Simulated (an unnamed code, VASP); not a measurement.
**V: VASP beside the unnamed code**

File INCAR:

```
SYSTEM = V
PREC     = Accurate       ! precision mode
ENCUT    = 600            ! plane-wave cutoff, eV
EDIFF    = 1E-7           ! SCF threshold, eV
ISMEAR   = -1             ! smearing method
SIGMA    = 0.05           ! smearing width, eV
LREAL    = .FALSE.        ! projectors in reciprocal space
LASPH    = .TRUE.         ! aspherical terms in the spheres
NELM     = 150            ! most SCF steps
ALGO     = Normal         ! electronic algorithm
ISIF     = 3              ! what is computed and relaxed
LWAVE    = .FALSE.        ! write WAVECAR
LCHARG   = .FALSE.        ! write CHGCAR
ISPIN    = 2              ! spin polarisation
MAGMOM   = 2              ! initial moments
LORBIT   = 11             ! projections on sites
LMAXMIX  = 4              ! l up to which the mixer works
GGA      = B5             ! functional
ALDAX    = 1.0          
AGGAX    = 1.0          
AGGAC    = 1.0          
ALDAC    = 0.0          
IVDW     = 12             ! dispersion correction
VDW_S6   = 1.0          
VDW_S8   = 2.6996       
VDW_A1   = 0.4298       
VDW_A2   = 4.2359       
IBRION   = 2              ! ionic algorithm
NSW      = 60             ! ionic steps
EDIFFG   = -0.01          ! ionic threshold
```

KPOINTS

```
Automatic mesh
0
G
  12 12 12
  0 0 0
```

Contents of POSCAR:

```
V
1.0
   -1.5143500000      1.5143500000      1.5143500000
    1.5143500000     -1.5143500000      1.5143500000
    1.5143500000      1.5143500000     -1.5143500000
V
1
Direct
    0.0000000000      0.0000000000      0.0000000000
```

The input input.yaml:

```yaml
crystal:
  lattice:
    - [-1.51435, 1.51435, 1.51435]
    - [1.51435, -1.51435, 1.51435]
    - [1.51435, 1.51435, -1.51435]
  atoms:
    - { symbol: V, position: [0.0, 0.0, 0.0], spin: 2.0 }
hamiltonian:
  xc: blyp
  pseudopotentials: { kind: paw }
  dispersion: d3bj
magnetization:
  spin_polarized: true
kpoints:
  mp_grid: { grid: [12, 12, 12] }
scf:
  occupations: { method: fermi_dirac, width: 0.05 }
output:
  forces: true
  stress: true
relax:
  f_tol: 0.01
  max_steps: 40
  cell: { stress_tol: 0.05 }
```

Alike in both runs: task relaxation of cell and atoms; functional BLYP; dispersion D3(BJ); k mesh 12 × 12 × 12; occupations fermi-dirac, width 0.05 eV; collinear spin.

|  | VASP | unnamed code |
| --- | --- | --- |
| version | VASP 6.6.1 | unnamed code |
| potentials or method | VASP PAW PBE potentials, release 64 (V_sv) | unnamed-code PAW |
| plane-wave cutoff (eV) | 600 | 420 |
| valence electrons in the cell | 13 | 13 |

```tsv
	VASP	unnamed code	unnamed code less VASP
net moment per atom (μB)	0.00	0.00	0.000
relaxed volume (Å³/atom)	12.34	12.32	-0.023
relaxed cell length with the largest relative difference (Å)	2.521	2.520	-0.0015
energy change over the relaxation (meV/atom)	-103	-106	-2.6
```

Caveats: the volume moved by -11 % from the deposited cell, more than functionals usually miss; the PAW data sets were made with another functional, which shifts forces and pressure a little (VASP); pairwise dispersion overbinds metals, which lowers pressure and volume (VASP); the plane-wave basis is chosen anew once the cell has moved, so the energies of steps on either side of that aren't comparable (unnamed code); the PAW data sets come from PBE, with cores solved anew for the run's functional, which leaves a small shift of forces and pressure (unnamed code); the starting moments weren't kept (unnamed code).

Time and hardware:

- unnamed code: 8.4 s of wall time on 2 threads of an Intel Xeon at 2.7 GHz, started by `dft run input.yaml --threads 2 --pin off --max-ram 5632MiB --backend cpu --events-out ev --progress --plain --runs-dir out`.

Each run was timed once on a shared host, so it is rough. The unnamed code's time covers its whole relaxation, of 5 steps. The unnamed code was a development build. These times show the scale of the cost.
